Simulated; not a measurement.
The elements of this relaxed crystal are hidden behind letters.

```
lattice vectors (Å)
   2.1103    1.2184    6.9136
  -2.1103    1.2184    6.9136
   0.0000   -2.4367    6.9136
fractional positions
X 0.6245 0.6245 0.6245
Z 0.1249 0.1249 0.1249
Q 0.0051 0.0051 0.0051
Q 0.4955 0.4955 0.4955
```

Method: DFT PBE, scalar-relativistic, plane waves, PAW. The final run on the 4-atom cell used 420 eV, a Γ-centred 12×12×12 mesh, 0.10 eV smearing and no spin polarisation.

- Space group: R3m (No. 160)
- Conventional cell: a = 4.221 Å, c = 20.741 Å
- Volume per atom: 26.66 Å³
- Density: 5.21 g/cm³
- Formation energy: −0.27 eV/atom
- Gap on the 12×12×12 mesh of the 4-atom cell: 0 eV (the bands meet within 0.015 eV)

Energies are uncorrected and count from the elements' standard states at the same level.

Question: X is a p-block element of period 5, Z is a p-block element of period 4 and Q is a p-block element of period 4. Which elements are they?

Answer: X = In, Z = Ga, Q = As, so the formula is InGaAs2. Density times volume gives a mean mass of 5.21 × 26.66/1.6605 = 83.6 u per atom, and this set has 83.6 u. In has 4 As at 2.63–2.68 Å; around Ga lie 4 As at 2.48–2.56 Å; around As on its first site lie 1 Ga at 2.48 Å and 3 In at 2.63 Å; 1 more site not described. Other sets within the hints have nearly the same mass, so mass alone doesn't settle it; this one was computed.

The zero gap may come from the functional, which often closes small gaps. Symmetry constrained the relaxation, so the result can be a saddle point.

Wall time of the runs with 4 atoms in the input, where recorded: PBE single point, 14 s; PBE cell relaxation, 6.7 min. They ran on one thread of Intel Xeon Platinum 8259CL (Skylake/Cascade Lake). Launch command: `dft run input.yaml --threads 1 --pin off --max-ram 2560MiB --backend cpu --events-out ev --progress --plain --runs-dir out`. Each time covers all that its run computed. The hosts were shared with other jobs. The program was a development build.
